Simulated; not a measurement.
# Relaxing scandium (hcp)

Method: DFT, PBE, plane waves (420 eV) with PAW, scalar-relativistic.

k-point mesh 11×11×6, Fermi-Dirac smearing 0.05 eV, starting moments 1.00 ×2 μB. Cell and atoms relax.

Starting structure:

```yaml
crystal:
  lattice:
    - [3.3090008396, 0.0, 0.0]
    - [-1.6545004198, 2.8656787882, 0.0]
    - [0.0, 0.0, 5.2733]
  atoms:
    - { symbol: Sc, position: [0.3333333333, 0.6666666667, 0.25], spin: 1.0 }
    - { symbol: Sc, position: [0.6666666667, 0.3333333333, 0.75], spin: 1.0 }
hamiltonian:
  xc: pbe
  pseudopotentials:
    kind: paw
    paw:
      Sc: "pseudopotentials/Sc.paw"
basis:
  ecutwfc: 420
  fft_grid_basis: typed
kpoints:
  mp_grid: { grid: [11, 11, 6], shift: [0, 0, 0] }
magnetization:
  spin_polarized: true
scf:
  occupations: { method: fermi_dirac, width: 0.05 }
relax:
  max_steps: 60
  f_tol: 0.01
  cell: {}
```

Problem. What cell does the relaxation end in?

Solution. P6_3/mmc with a = 3.319 Å, c = 5.167 Å (c/a = 1.557); 24.64 Å³ per atom against 25.00 at the start (-1.4 %).

Problem. How much energy does the relaxation gain?

Solution. 2.9 meV per atom.

Problem. Which magnetic state does it end in?

Solution. non-magnetic.

Cost: a run of the PBE relaxation behind this (2 atoms in its input) needed 12 s (wall time) on 4 threads (processor not recorded). The program was a development build.
